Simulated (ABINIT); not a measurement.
Runs of ABINIT 10.8.3 (patched build) on TiPd. Symmetry: Pm-3m, No. 221, cubic system. Conventional cell: a = 3.180 Å, b = 3.180 Å, c = 3.180 Å, α = 90.00°, β = 90.00°, γ = 90.00°. Around Pd (site symmetry m-3m) lie 8 Ti at 2.75 Å. Ti (site symmetry m-3m) has 8 Pd at 2.75 Å as nearest neighbours. 

```tsv
task	level	potentials or basis	k mesh	cutoff (eV)	fine-grid cutoff	mesh quality	gap on the mesh (eV)	pressure (GPa)	V0 of scaled cells (Å³/atom)	B0 (GPa)
band structure	PBE	PseudoDojo NC SR PBE v0.5 standard	8 × 8 × 8	1143	-	not flagged	none	-0.5	-	-
equation of state	PBE+D2	JTH PAW PBE v2.0	8 × 8 × 8	626	1224.51 eV	not flagged	-	-	16.03	143
single point	r2SCAN	JTH PAW PBE v2.0	10 × 10 × 10	762	1360.57 eV	not flagged	none	-1.4	-	-
single point	r2SCAN	JTH PAW PBE v2.0	5 × 5 × 5	762	1360.57 eV	coarse	none	-0.2	-	-
equation of state	RPBE	JTH PAW PBE v2.0	8 × 8 × 8	626	1224.51 eV	not flagged	-	-	(a)	(b)
```

Alike in all rows: no spin polarisation; cell as given; smearing fermi-dirac 0.05 eV.

Question: Fill in the values left out.

Answer: (a) 16.46; (b) 140.

Caveats: some runs use coarse meshes; the PAW data sets were made with another functional, which shifts forces and pressure a little (some runs); pressures at fixed basis lie under the slope of the energies (some runs).

A k mesh can miss the band edges, and the runs leave out spin-orbit coupling on Pd.

A gap of «none» marks a metal or a gap under the smearing width.

Wall times with 2 atoms in the input: PBE band structure, 3.4 min; r2SCAN single point (2 runs), 2.6 to 8.7 min each; RPBE equation of state, 10 min; PBE+D2 equation of state, 11 min. They ran on one thread of Arm Neoverse N1. Launch command: `abinit run.abi > log 2>&1`. Each time covers all that its run computed. The hosts were shared, so the times are rough.
